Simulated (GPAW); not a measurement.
Crystal: ScF3.

```
Sc F
1.0
     4.01245    0.00000    0.00000
     0.00000    4.01245    0.00000
     0.00000    0.00000    4.01245
Sc F
1 3
Direct
  0.00000 0.00000 0.00000
  0.00000 0.00000 0.50000
  0.00000 0.50000 0.00000
  0.50000 0.00000 0.00000
```

Base run:

| Item | Value |
| --- | --- |
| Program | GPAW 26.7.0 |
| Functional | AM05 |
| Potentials or basis | PAW data sets generated in the run's folder for this functional |
| Cutoff | 800 eV |
| Basis | pw |
| k mesh | 6 × 6 × 6 |
| Occupations | fermi-dirac, width 0.05 eV |
| Spin | no spin polarisation |

Its results: band gap on the k mesh 6.27 eV, indirect (least direct gap 6.80 eV).

Question: After a change of settings the same cell gave: band gap on the k mesh 7.56 eV, indirect (least direct gap 7.99 eV). Which change was it?
A. functional from AM05 to PBEsol; band points from 80 to 60
B. functional from AM05 to PBEint
C. functional from AM05 to TB-mBJ; potentials or basis from PAW data sets generated in the run's folder for this functional to GPAW PAW data sets for LDA (gpaw-data 1.2.1)

Answer: C.

Caveats: a model potential gives levels but no total energy (some runs).

Runs at the PBE level aren't shown here.

Wall time of the runs with 4 atoms in the input: AM05 band structure, 66 s; PBEint band structure, 85 s; PBEsol band structure, 88 s; TB-mBJ single point, 3.3 min. They ran on one thread of various AMD EPYC and Intel Xeon processors. Each time covers all that its run computed. The hosts were shared, so the times are rough.
